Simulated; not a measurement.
# Size and volume across substitutions in Rh

The calculation used DFT r2SCAN, scalar-relativistic, plane waves, PAW. Settings: 500 eV cutoff, 18×18×6 k-mesh, Gaussian smearing of 0.10 eV, no spin polarisation.

Reference structure (relaxed):

Space group P6_3/mmc (No. 194). a = 2.689 Å, b = 2.689 Å, c = 8.777 Å, α = 90.00°, β = 90.00°, γ = 120.00°
```csv
atom,site,symmetry,x,y,z
Rh,2a,-3m.,0.0000,0.0000,0.0000
Rh,2c,-6m2,0.3333,0.6667,0.2500
```

The Rh site (4 of 4 atoms in the primitive cell) was filled with other elements, and cell and atoms were relaxed; all kept the space group, which the relaxation cannot lower (axis ratios that it leaves free still change). L is the cube root of the primitive cell's volume, r the tabulated covalent radius (Cordero; sp³ for C, low spin for Mn, Fe and Co). The settings named are the parent's; mesh and smearing follow each cell, and collinear spin was used with Co only.

With moments and this functional the run may sit in a state above the lowest one. Spin-orbit coupling is left out, which matters for the bands and energies of heavy elements.

```csv
element,r (Å),V (Å³/atom),L (Å),gap (eV),ΔH_f (eV/atom)
Co,1.26,10.70,3.498,metal,-0.014
Pd,1.39,14.95,3.910,metal,0.028
Rh,1.42,13.74,3.802,metal,0.023
Ru,1.46,13.54,3.783,metal,0.088
```

Energies of formation count from the elements' standard states in the same functional (gases as molecules, bromine and mercury as crystals, carbon as graphite, phosphorus as black phosphorus), at zero temperature and without zero-point motion.

Problem. Estimate the volume per atom with Ir (r = 1.41 Å) from a straight line of L against r. How good is the estimate?

Solution. Least squares gives L = 1.493 + 1.631 r (Å), with an rms miss of 0.091 Å, so L = 3.793 Å and V = L³/4 = 13.64 Å³/atom. The calculation gives 14.23 Å³/atom: the estimate is off by -4.1 % (0.053 Å in L), no more than the line's rms miss. One radius scale is a crude guide here: covalent radii are averages over molecular and coordination compounds and ignore charge transfer, moments and the kind of bonding, which can differ among these elements. Ir shares its group with Co, Rh, so it has as many valence electrons, though the shells beneath differ.

Problem. And its gap and formation energy?

Solution. Ir is a metal, with ΔH_f = 0.043 eV/atom, within the range of this series. A positive value puts it above the separated elements.

Timing: 10 of the runs behind this took 5.8 s to 14 min of wall time each (median 99 s), on 1 to 4 threads of Intel Xeon 6975P-C (Granite Rapids) or Intel Xeon at 2.5 GHz (Skylake/Cascade Lake), where recorded. Launch command of the longest: `dft run input.yaml --threads 1 --pin off --max-ram 2560MiB --backend cpu --events-out ev --progress --plain --runs-dir out`. Some hosts were shared, so the times are rough. The program was a development build.
